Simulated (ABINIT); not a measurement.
# GaSe (P6_3/mmc) in ABINIT: equation of state

Aim: energy against volume of GaSe in PBE, for its equilibrium volume and stiffness.

Everything below comes from runs of ABINIT 10.8.3 (patched build). Logs are shortened: lines on timing, memory, paths and dates and some standing lists are left out, and cuts for length are marked. The log counts tension as positive stress, the text compression.

### 1 The crystal as given

Symmetry: P6_3/mmc, No. 194, hexagonal system. The conventional cell has a = 3.742 Å, b = 3.742 Å, c = 15.919 Å, α = 90.00°, β = 90.00°, γ = 120.00°. Se (site symmetry 3m) is surrounded by 3 Ga at 2.48 Å. Ga (site symmetry 3m) is surrounded by 1 Ga at 2.32 Å and 3 Se at 2.48 Å.

### 2 Equation of state, PBE

run.abi reads:

```
# Datasets: one volume each
ndtset 7
getwfk -1
scalecart1 3*0.9795861087
scalecart2 3*0.9864848297
scalecart3 3*0.9932883884
scalecart4 3*1.0000000000
scalecart5 3*1.0066227096
scalecart6 3*1.0131594038
scalecart7 3*1.0196128224

# Pseudopotentials
pp_dirpath "./"
pseudos "Se.GGA_PBE-JTH.xml, Ga.GGA_PBE-JTH.xml"

# Structure
acell 3*1.0
rprim
     7.0713551583     0.0000000000     0.0000000000
    -3.5356775792     6.1239732064     0.0000000000
     0.0000000000     0.0000000000    30.0825501779
ntypat 2
znucl 34 31
natom 8
typat 1 1 1 1 2 2 2 2
xred
     0.6666666667     0.3333333333     0.4000000000
     0.3333333333     0.6666666667     0.9000000000
     0.6666666667     0.3333333333     0.1000000000
     0.3333333333     0.6666666667     0.6000000000
     0.6666666667     0.3333333333     0.8230000000
     0.3333333333     0.6666666667     0.3230000000
     0.6666666667     0.3333333333     0.6770000000
     0.3333333333     0.6666666667     0.1770000000

# Plane-wave basis
ecut 17.0
pawecutdg 34.0
pawxcdev 0

# k points
kptopt 1
ngkpt 8 8 2
nshiftk 1
shiftk 0.0 0.0 0.0

# Exchange and correlation
ixc 11

# Bands and occupations
nband 46
occopt 3
tsmear 0.05 eV

# SCF cycle
nstep 100
tolvrs 1.0e-9

# Output
iomode 3
prtwf 1
prtden 0
prteig 0
prtebands 0
enunit 2
```

Potentials or basis: JTH PAW PBE v2.0.

Started as:

```bash
abinit run.abi > log 2>&1
```

run.abo:

```text
.Version 10.8.3 of ABINIT
 DATASET    1 : space group P6_3/m m c (#194); Bravais hP (primitive hexag.)
================================================================================
 Values of the parameters that define the memory need for DATASET  1.
     intxc =       0    ionmov =       0      iscf =      17    lmnmax =      18
     lnmax =       6     mgfft =     120  mpssoang =       3    mqgrid =    7736
     natom =       8  nloc_mem =       2    nspden =       1   nspinor =       1
    nsppol =       1      nsym =      24    n1xccc =       1    ntypat =       2
    occopt =       3   xclevel =       2
       mpw =        4134          nfft =       87480          nkpt =          20
 PAW method is used; the additional fine FFT grid is defined by:
   mgfftf=       160    nfftf =    256000
================================================================================
================================================================================
[... 71 lines left out ...]
 DATASET    7 : space group P6_3/m m c (#194); Bravais hP (primitive hexag.)
================================================================================
 Values of the parameters that define the memory need for DATASET  7.
     intxc =       0    ionmov =       0      iscf =      17    lmnmax =      18
     lnmax =       6     mgfft =     120  mpssoang =       3    mqgrid =    8052
     natom =       8  nloc_mem =       2    nspden =       1   nspinor =       1
    nsppol =       1      nsym =      24    n1xccc =       1    ntypat =       2
    occopt =       3   xclevel =       2
       mpw =        4646          nfft =      108000          nkpt =          20
 PAW method is used; the additional fine FFT grid is defined by:
   mgfftf=       162    nfftf =    259200
================================================================================
================================================================================

--------------------------------------------------------------------------------
------------- Echo of variables that govern the present computation ------------
--------------------------------------------------------------------------------
 -outvars: echo values of preprocessed input variables --------
            acell      1.0000000000E+00  1.0000000000E+00  1.0000000000E+00 Bohr
              amu      7.89600000E+01  6.97230000E+01
             ecut      1.70000000E+01 Hartree
           enunit           2
           getwfk          -1
              ixc          11
           jdtset        1    2    3    4    5    6    7
         kptrlatt        8    0    0      0    8    0      0    0    2
          kptrlen1     5.54160103E+01
          kptrlen2     5.58062767E+01
          kptrlen3     5.61911598E+01
          kptrlen4     5.65708413E+01
[... 176 lines left out ...]
            znucl       34.00000   31.00000

================================================================================

 chkinp: Checking input parameters for consistency, jdtset=   1.

 chkinp: Checking input parameters for consistency, jdtset=   2.
[... 52 lines left out ...]
- pspini: atom type   2  psp file is ./Ga.GGA_PBE-JTH.xml
 Pseudopotential format is: paw10
 basis_size (lnmax)=  6 (lmn_size= 18), orbitals=   0   0   1   1   2   2
 Spheres core radius: rc_sph= 2.10359248
 Shapefunction is BESSEL type: shapef(r,l)=aa(1,l)*jl(q(1,l)*r)+aa(2,l)*jl(q(2,l)*r)
 Radius for shape functions =  1.80829011
 Compensation charge density is not taken into account in XC energy/potential

   1.66630543E+04                                ecore*ucvol(ha*bohr**3)
--------------------------------------------------------------------------------

================================================================================

--- !BeginCycle
iteration_state: {dtset: 1, }
solver: {iscf: 17, nstep: 100, nline: 4, wfoptalg: 10, }
tolerances: {tolvrs: 1.00E-09, }
...
[... 1834 lines left out ...]
-Cartesian components of stress tensor (GPa)         [Pressure= -4.8869E-01 GPa]
- sigma(1 1)=  1.29160542E+00  sigma(3 2)=  0.00000000E+00
- sigma(2 2)=  1.29160540E+00  sigma(3 1)=  0.00000000E+00
- sigma(3 3)= -1.11712992E+00  sigma(2 1)=  2.10972047E-09

== END DATASET(S) ==============================================================
================================================================================

 -outvars: echo values of variables after computation  --------
            acell      1.0000000000E+00  1.0000000000E+00  1.0000000000E+00 Bohr
           etotal1    -3.5477211176E+02
           etotal2    -3.5477817247E+02
           etotal3    -3.5478277531E+02
           etotal4    -3.5478608754E+02
           etotal5    -3.5478817184E+02
           etotal6    -3.5478923717E+02
           etotal7    -3.5478929063E+02
            fcart1    -1.3119208814E-28 -9.7344793436E-28  4.8799055591E-03
                       3.9357626441E-28  3.1700177690E-28  4.8799055591E-03
                      -1.5062795305E-28  2.8053254580E-30 -4.8799055591E-03
                      -4.4216592669E-28 -2.5528461680E-28 -4.8799055591E-03
                      -3.0611487232E-28  1.8234615485E-28  2.4037566731E-02
                       4.7131972405E-28  2.7211656955E-28  2.4037566731E-02
                      -1.5062795305E-28 -8.6965089238E-29 -2.4037566731E-02
                       3.1583280478E-28  5.4142781364E-28 -2.4037566731E-02
            fcart2     1.6404953525E-28 -1.6714242940E-29  1.3916062315E-03
                       1.6404953525E-28  3.3985627314E-28  1.3916062315E-03
[... 122 lines left out ...]
                      -1.7871209736E-11  2.1888748701E+00  1.4515636084E+01
                       1.8956212432E+00  1.0944374351E+00  1.6128484538E+00
                      -1.7871209736E-11  2.1888748701E+00  9.6770907229E+00
                       1.8956212432E+00  1.0944374351E+00  1.3273742775E+01
                      -1.7871209736E-11  2.1888748701E+00  5.2095005058E+00
                       1.8956212432E+00  1.0944374351E+00  1.0918984032E+01
                      -1.7871209736E-11  2.1888748701E+00  2.8547417633E+00
           xangst7     1.9076955894E+00  1.1014085621E+00  6.4924866035E+00
                      -1.7985423783E-11  2.2028171242E+00  1.4608094858E+01
                       1.9076955894E+00  1.1014085621E+00  1.6231216509E+00
                      -1.7985423783E-11  2.2028171242E+00  9.7387299053E+00
                       1.9076955894E+00  1.1014085621E+00  1.3358291187E+01
                      -1.7985423783E-11  2.2028171242E+00  5.2426829323E+00
                       1.9076955894E+00  1.1014085621E+00  1.0988533576E+01
                      -1.7985423783E-11  2.2028171242E+00  2.8729253221E+00
             xred      6.6666666667E-01  3.3333333333E-01  4.0000000000E-01
                       3.3333333333E-01  6.6666666667E-01  9.0000000000E-01
                       6.6666666667E-01  3.3333333333E-01  1.0000000000E-01
                       3.3333333333E-01  6.6666666667E-01  6.0000000000E-01
                       6.6666666667E-01  3.3333333333E-01  8.2300000000E-01
                       3.3333333333E-01  6.6666666667E-01  3.2300000000E-01
                       6.6666666667E-01  3.3333333333E-01  6.7700000000E-01
                       3.3333333333E-01  6.6666666667E-01  1.7700000000E-01
 Calculation completed.
```

Run time: 12 min. Hardware: 1 thread of AMD EPYC 9R45 (Zen 5), shared host; peak memory 0.3 GiB.

Results:

```
Equilibrium volume                        : 25.37 Å³/atom
Bulk modulus at fixed shape and positions : 54 GPa
Pressure derivative of the bulk modulus   : 4.2
```

Energy against volume, from the lowest point:
```tsv
volume (Å³/atom)	energy (meV/atom)
22.683	58.43
23.165	37.82
23.648	22.16
24.130	10.90
24.613	3.81
25.096	0.18
25.578	0.00
```

Caveat: pressures at fixed basis lie under the slope of the energies; the cell was scaled at fixed shape and fractional positions, which overstates the stiffness of a crystal with free parameters, most of all of layers and chains; this functional lacks dispersion, which binds the layers, so the pressure and a relaxed spacing across them are unreliable.
